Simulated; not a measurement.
Structure from Materials Project entry mp-30856 (possibly hypothetical), not relaxed further.

ZnPt$_{3}$: DFT, r2SCAN, all-electron LAPW, scalar-relativistic.

Command: `dft run input.yaml --threads 1 --pin off --max-ram 4096MiB --backend cpu --events-out ev --progress --plain --runs-dir out` The run took 2.6 min on 1 thread of Arm Neoverse V2 (shared host), peak memory 0.94 GiB.

```yaml
crystal:
  lattice:
    - [3.89855079, 0.0, 0.0]
    - [0.0, 3.89855079, 0.0]
    - [0.0, 0.0, 3.89855079]
  atoms:
    - { symbol: Zn, position: [0.0, 0.0, 0.0] }
    - { symbol: Pt, position: [0.5, 0.5, 0.0] }
    - { symbol: Pt, position: [0.5, 0.0, 0.5] }
    - { symbol: Pt, position: [0.0, 0.5, 0.5] }
kpoints:
  mp_grid: { grid: [9, 9, 9] }
  band_path:
    path:
      - [0.0, 0.0, 0.0]
      - [0.0, 0.5, 0.0]
      - [0.5, 0.5, 0.0]
      - [0.0, 0.0, 0.0]
      - [0.5, 0.5, 0.5]
      - [0.0, 0.5, 0.0]
      - [0.5, 0.5, 0.5]
      - [0.5, 0.5, 0.0]
    npoints: 14
scf:
  occupations: { method: fermi_dirac, width: 0.03 }
hamiltonian:
  xc: r2scan
  pseudopotentials: { kind: all_electron, lapw: { basis_error: 0.0005 } }
output:
  forces: true
  stress: true
  eigenvalues: true
  populations: true
  dos: { projected: true, de: 0.2, e_range: [-14, 8] }
```

Output:

```
Zn: projections on atomic orbitals take those of the free atom 1s2 2s2 2p6 3s2 3p6 3d10 4s2, of charge +0.00 (hamiltonian.pseudopotentials.projection_atoms)
Pt: projections on atomic orbitals take those of the free atom 1s2 2s2 2p6 3s2 3p6 3d10 4s2 4p6 4d10 4f14 5s2 5p6 5d9 6s1, of charge +0.00 (hamiltonian.pseudopotentials.projection_atoms)
LAPW: plane waves up to 8.792 Å⁻¹, error target 5.0e-4 eV per atom; small_component_spin mean_spin; Zn in spheres of 1.378 Å, 20 of its electrons in bands, Dirac shells []; Pt in spheres of 1.378 Å, 42 of its electrons in bands, Dirac shells []
Engine: dft
Pseudopotentials: kind: all_electron
Pseudopotential: Zn, LAPW, valence charge 20, Koelling and Harmon's equation, gaussian nucleus
Pseudopotential: Pt, LAPW, valence charge 42, Koelling and Harmon's equation, gaussian nucleus
Functional definition: r2SCAN
  parameter k0 = 0.174
  parameter k1 = 0.065
  parameter a1 = 4.9479
  exchange = r2scan_x(k0 = k0, k1 = k1, a1 = a1)
  correlation = r2scan_c
Crystal: 4 atoms, lattice volume = 59.253 Å³
Basis set: ecut = 294.50689274007016 eV, 691 PW (Γ), exchange–correlation at level 3
Bands: 88, of which v1, the nominal top of the filled ones, is band 73 counted from 1 (72 counted from 0)
Symmetry: 48 space group operations
Space group: Pm-3m (ITA 221), of the structure as read, at distance tolerance 3.9e-5 Å
k-points: 35 of 729
Non-local potential: Zn, projectors of the file, none
Non-local potential: Pt, projectors of the file, none
Initial density: superposition of atomic densities (chi_scale 0.1, normalization cell, long waves kept (reshape's long-wave potential 0.00 eV rms))
Initial wavefunctions: plane waves of lowest kinetic energy (no species holds an atomic orbital)
Functional: x = r2scan, c = r2scan; τ floored in thin density (d = 2e-4 eV/Å³)
iter 1 solved again at ethr=1.00e-4 eV; its pass at ethr=1.00e-1 eV (dr2=1.46e-1 eV) is discarded
SCF iter   1: F=—  HF=-1551928.446246 eV  |F-HF|=—  |Δ(HF+E_count)|=         —  Δρ=2.21e-2  dr2=1.47e-1  dr2_τ=5.46e0  ethr=1.00e-4  ⟨swp⟩=3.1  Hψ=19661  notcnv=0
preconditioner: auto → Kerker (q_TF=auto, 3.171 Å⁻¹)  [metal: Δε(μ)=0.036 eV  Ē_g=15.063 eV  σ=0.030 eV  W_gap=0.27  n_scr=26 (ndim 8)  ℏωp=31.3 eV  f_vac=0.002  D(μ)=3.50/eV (n_scr^D=32)]
SCF iter   2: F=—  HF=-1551928.160652 eV  |F-HF|=—  |Δ(HF+E_count)|=   2.86e-1  Δρ=1.12e-2  dr2=1.50e-1  dr2_τ=1.56e0  ethr=1.00e-4  ⟨swp⟩=2.9  Hψ=9721  notcnv=0
SCF iter   3: F=—  HF=-1551928.133588 eV  |F-HF|=—  |Δ(HF+E_count)|=   2.71e-2  Δρ=8.76e-3  dr2=6.48e-2  dr2_τ=1.80e-1  ethr=1.00e-4  ⟨swp⟩=2.0  Hψ=9523  notcnv=0
SCF iter   4: F=—  HF=-1551928.159209 eV  |F-HF|=—  |Δ(HF+E_count)|=         —  Δρ=5.04e-3  dr2=3.04e-2  dr2_τ=1.22e-1  ethr=4.44e-5  ⟨swp⟩=2.0  Hψ=9502  notcnv=0
the basis was enlarged: its passes take 7.2 MiB over the memory plan, 1 of 1 planned eigensolver slots
SCF iter   5: F=—  HF=-1551928.161922 eV  |F-HF|=—  |Δ(HF+E_count)|=   2.71e-3  Δρ=2.57e-3  dr2=9.14e-3  dr2_τ=1.55e-2  ethr=2.09e-5  ⟨swp⟩=2.0  Hψ=9260  notcnv=0
SCF iter   6: F=—  HF=-1551928.166296 eV  |F-HF|=—  |Δ(HF+E_count)|=   4.37e-3  Δρ=1.20e-3  dr2=2.41e-3  dr2_τ=2.99e-2  ethr=6.26e-6  ⟨swp⟩=2.0  Hψ=9191  notcnv=0
iter 7 solved again at ethr=1.61e-7 eV; its pass at ethr=1.65e-6 eV (dr2=2.35e-4 eV) is discarded
SCF iter   7: F=—  HF=-1551928.162111 eV  |F-HF|=—  |Δ(HF+E_count)|=   4.18e-3  Δρ=5.90e-4  dr2=2.34e-4  dr2_τ=2.19e-4  ethr=1.61e-7  ⟨swp⟩=2.0  Hψ=15300  notcnv=0
SCF iter   8: F=—  HF=-1551928.162317 eV  |F-HF|=—  |Δ(HF+E_count)|=   2.06e-4  Δρ=3.40e-4  dr2=8.05e-5  dr2_τ=6.61e-5  ethr=1.61e-7  ⟨swp⟩=3.0  Hψ=9237  notcnv=0
SCF iter   9: F=—  HF=-1551928.162329 eV  |F-HF|=—  |Δ(HF+E_count)|=   1.19e-5  Δρ=1.00e-4  dr2=7.43e-6  dr2_τ=3.25e-7  ethr=5.51e-8  ⟨swp⟩=3.0  Hψ=9216  notcnv=0
SCF iter  10: F=—  HF=-1551928.162331 eV  |F-HF|=—  |Δ(HF+E_count)|=   1.90e-6  Δρ=3.18e-5  dr2=4.68e-7  dr2_τ=1.59e-7  ethr=5.09e-9  ⟨swp⟩=3.0  Hψ=9209  notcnv=0
SCF iter  11: F=—  HF=-1551928.162331 eV  |F-HF|=—  |Δ(HF+E_count)|=   6.78e-8  Δρ=1.10e-5  dr2=7.83e-8  dr2_τ=2.69e-7  ethr=3.20e-10  ⟨swp⟩=2.8  Hψ=9062  notcnv=0
SCF iter  12: F=-1551928.162331 eV  HF=-1551928.162331 eV  |F-HF|=3.73e-9  |Δ(HF+E_count)|=   5.12e-8  Δρ=4.09e-6  dr2=8.29e-9  dr2_τ=3.37e-8  ethr=5.36e-11  ⟨swp⟩=2.0  Hψ=9031  notcnv=0
SCF 1 converged in 12 iterations: F = -1551928.162331 eV  dr2 = 8.29e-9
NSCF: frozen V_eff on 99 k-points
SCF converged after 12 iterations
Free energy (F): -1551928.162331 eV
Harris-Foulkes:  -1551928.162331 eV  (|F-HF|=3.73e-9)
Internal energy: -1551928.148146 eV  (E = F + TS)
E sigma→0 (E₀):  -1551928.155238 eV
Entropy (-TS):   -0.014184 eV (-3.546 meV/atom)
Fermi energy:    25.136055 eV
--- Per-component energies (eV) ---
  E_band       = -10909.979701
  E_kinetic    = 1756391.395750
  E_xc         = -31222.166025
  E_electrostatic = -3277097.377871  (all electrons and nuclei)
  E_smearing   = -0.014184  (= −TS)
  E_closure    = 0.000000  (closes the sum)
  Σ components = -1551928.162331   (vs F -1551928.162331, Δ=0.00e0)
  Basis errors (estimates in eV, not in F): energy 2.3e-4 per atom: plane waves 2.0e-4 (1.4e-4 summed), levels above the bands 9.2e-272, relativity 1.6e-6, radial functions 2.4e-5, core shells 1.6e-7; eigenvalues (radial functions only) 1.8e-6; not estimated: angular momenta, meshes, grids; target (lapw.basis_error) 5.0e-4; muffin-tin radii Zn 1.378 Å, Pt 1.378 Å
--- Forces (eV/Å), atoms counted from 1 ---
  atom   1  Zn    -0.00000000     0.00000000     0.00000000
  atom   2  Pt    -0.00000000     0.00000000     0.00000000
  atom   3  Pt    -0.00000000    -0.00000000     0.00000000
  atom   4  Pt    -0.00000000     0.00000000     0.00000000
  max |Σ_I F_I| component: 3.48e-30 eV/Å
--- Stress (GPa, compression-positive) ---
       -0.619919      -0.000000       0.000000
       -0.000000      -0.619919       0.000000
        0.000000       0.000000      -0.619919
  P = ⅓ Tr σ = -0.6199 GPa (-6.199 kbar)
--- Band table (eV; the first three rows and the last of 35) ---
  k-point 0: bands = ["-282.5267", "-282.5267", "-282.5267", "-282.5267", "-282.5267", "-282.5267", "-282.4984", "-282.4984", "-282.4984", "-282.4844", "-282.4844", "-282.4844", "-282.4664", "-282.4664", "-282.4664", "-104.7340", "-75.2359", "-75.1944", "-75.1944", "-57.2768", "-57.2768", "-57.2768", "-42.4401", "-42.4401", "-42.4401", "-42.4320", "-42.4296", "-42.4296", "-42.4072", "-42.4072", "-42.4072", "-42.4064", "-42.4064", "-42.4064", "-42.3869", "-42.3869", "-42.3869", "-42.3859", "-42.3859", "-42.3859", "-42.3858", "-42.3858", "-42.3858", "-29.0391", "-29.0391", "-29.0391", "-28.7835", "-28.7835", "-28.7835", "-28.6704", "-28.6704", "-28.6704", "14.7504", "17.4493", "17.4493", "17.6704", "17.6704", "17.6704", "17.8481", "19.7455", "19.7455", "19.7455", "20.3913", "20.3913", "23.1892", "23.1892", "23.1892", "24.3163", "24.3163", "25.3927", "25.9493", "25.9493", "25.9493", "26.4620", "26.4620", "26.4620", "32.5284", "33.6687", "33.6687", "35.7079", "35.7079", "35.7079", "38.0929", "38.0929", "38.0929", "41.6406", "45.0686", "45.0686"]
  k-point 1: bands = ["-282.5267", "-282.5267", "-282.5267", "-282.5267", "-282.5267", "-282.5267", "-282.4984", "-282.4984", "-282.4984", "-282.4844", "-282.4844", "-282.4844", "-282.4664", "-282.4664", "-282.4664", "-104.7340", "-75.2348", "-75.1955", "-75.1944", "-57.2768", "-57.2768", "-57.2768", "-42.4401", "-42.4401", "-42.4401", "-42.4320", "-42.4297", "-42.4296", "-42.4072", "-42.4072", "-42.4072", "-42.4064", "-42.4064", "-42.4064", "-42.3868", "-42.3868", "-42.3868", "-42.3859", "-42.3859", "-42.3859", "-42.3859", "-42.3859", "-42.3859", "-29.0331", "-29.0331", "-29.0288", "-28.7852", "-28.7852", "-28.7839", "-28.6821", "-28.6749", "-28.6749", "14.9150", "17.4912", "17.5039", "17.6974", "17.7142", "17.7142", "17.9567", "19.7403", "19.8018", "19.8018", "20.3173", "20.4712", "22.9928", "22.9928", "23.1344", "24.1338", "24.3102", "25.1815", "25.1815", "25.2439", "25.7417", "25.9497", "27.4085", "27.4085", "32.4357", "33.6352", "34.1355", "35.8107", "35.8107", "36.2389", "37.5280", "38.0518", "38.0518", "41.7732", "44.9417", "45.7264"]
  k-point 2: bands = ["-282.5267", "-282.5267", "-282.5267", "-282.5267", "-282.5267", "-282.5267", "-282.4984", "-282.4984", "-282.4984", "-282.4844", "-282.4844", "-282.4844", "-282.4664", "-282.4664", "-282.4664", "-104.7340", "-75.2316", "-75.1987", "-75.1944", "-57.2768", "-57.2768", "-57.2768", "-42.4401", "-42.4401", "-42.4401", "-42.4318", "-42.4298", "-42.4296", "-42.4072", "-42.4071", "-42.4071", "-42.4065", "-42.4065", "-42.4064", "-42.3868", "-42.3867", "-42.3867", "-42.3860", "-42.3860", "-42.3860", "-42.3859", "-42.3859", "-42.3859", "-29.0164", "-29.0164", "-28.9988", "-28.7909", "-28.7909", "-28.7851", "-28.7155", "-28.6864", "-28.6864", "15.3960", "17.5962", "17.6402", "17.7683", "17.8319", "17.8319", "18.2618", "19.7258", "19.9606", "19.9606", "20.0754", "20.7196", "22.5381", "22.5381", "22.9954", "23.5993", "24.2681", "24.3405", "24.3405", "24.3794", "24.8412", "25.9508", "28.7395", "28.7395", "31.7043", "33.5486", "35.5955", "35.5955", "35.6788", "36.4917", "37.4225", "38.4382", "38.4382", "42.1125", "44.3490", "45.2855"]
  k-point 34: bands = ["-282.5267", "-282.5267", "-282.5267", "-282.5267", "-282.5267", "-282.5267", "-282.4984", "-282.4984", "-282.4984", "-282.4844", "-282.4844", "-282.4844", "-282.4664", "-282.4664", "-282.4664", "-104.7340", "-75.2090", "-75.2077", "-75.2077", "-57.2768", "-57.2768", "-57.2768", "-42.4415", "-42.4415", "-42.4371", "-42.4305", "-42.4304", "-42.4304", "-42.4084", "-42.4084", "-42.4084", "-42.4052", "-42.4052", "-42.4052", "-42.3876", "-42.3868", "-42.3868", "-42.3868", "-42.3856", "-42.3856", "-42.3856", "-42.3854", "-42.3854", "-29.1767", "-28.9669", "-28.9657", "-28.9657", "-28.7234", "-28.7234", "-28.6613", "-28.6613", "-28.6604", "17.3685", "17.4065", "17.4065", "17.6734", "18.1968", "18.1968", "19.2928", "19.4233", "19.4233", "21.2619", "21.2619", "21.3852", "22.4804", "22.8840", "22.8840", "23.4293", "23.4293", "23.9419", "24.1974", "24.1974", "25.1163", "25.4595", "25.7930", "25.7930", "30.0312", "30.5152", "30.5152", "31.1607", "41.1084", "41.1459", "41.1459", "41.2247", "42.3642", "42.5360", "42.5360", "45.3191"]
--- Löwdin populations: 4 sites ---
  site symbol       q [e]
     0     Zn     28.9654
     1     Pt     78.1050
     2     Pt     78.1050
     3     Pt     78.1050
  spilling = 0.002726 (of n_electrons = 264.000000)
```

populations.tsv:

```
# site	symbol	l	j	q
# orbitals = lowdin
# n_electrons = 264.000000
# spilling = 0.002726
# projection_atom_Zn: 1s2 2s2 2p6 3s2 3p6 3d10 4s2
# projection_atom_Pt: 1s2 2s2 2p6 3s2 3p6 3d10 4s2 4p6 4d10 4f14 5s2 5p6 5d9 6s1
0	Zn	0_1S	-	1.999995
0	Zn	0_2S	-	1.999773
0	Zn	0_3S	-	1.993910
0	Zn	0_4S	-	0.996574
0	Zn	1_2P	-	5.999994
0	Zn	1_3P	-	5.999616
0	Zn	2_3D	-	9.975576
1	Pt	0_1S	-	2.000000
1	Pt	0_2S	-	1.999993
1	Pt	0_3S	-	1.999908
1	Pt	0_4S	-	1.999170
1	Pt	0_5S	-	1.988434
1	Pt	0_6S	-	1.070778
1	Pt	1_2P	-	5.999999
1	Pt	1_3P	-	5.999991
1	Pt	1_4P	-	5.999976
1	Pt	1_5P	-	5.998374
1	Pt	2_3D	-	9.999996
1	Pt	2_4D	-	9.999967
1	Pt	2_5D	-	9.048463
1	Pt	3_4F	-	13.999951
2	Pt	0_1S	-	2.000000
2	Pt	0_2S	-	1.999993
2	Pt	0_3S	-	1.999908
2	Pt	0_4S	-	1.999170
2	Pt	0_5S	-	1.988434
2	Pt	0_6S	-	1.070778
2	Pt	1_2P	-	5.999999
2	Pt	1_3P	-	5.999991
2	Pt	1_4P	-	5.999976
2	Pt	1_5P	-	5.998374
2	Pt	2_3D	-	9.999996
2	Pt	2_4D	-	9.999967
2	Pt	2_5D	-	9.048463
2	Pt	3_4F	-	13.999951
3	Pt	0_1S	-	2.000000
3	Pt	0_2S	-	1.999993
3	Pt	0_3S	-	1.999908
3	Pt	0_4S	-	1.999170
3	Pt	0_5S	-	1.988434
3	Pt	0_6S	-	1.070778
3	Pt	1_2P	-	5.999999
3	Pt	1_3P	-	5.999991
3	Pt	1_4P	-	5.999976
3	Pt	1_5P	-	5.998374
3	Pt	2_3D	-	9.999996
3	Pt	2_4D	-	9.999967
3	Pt	2_5D	-	9.048463
3	Pt	3_4F	-	13.999951
```
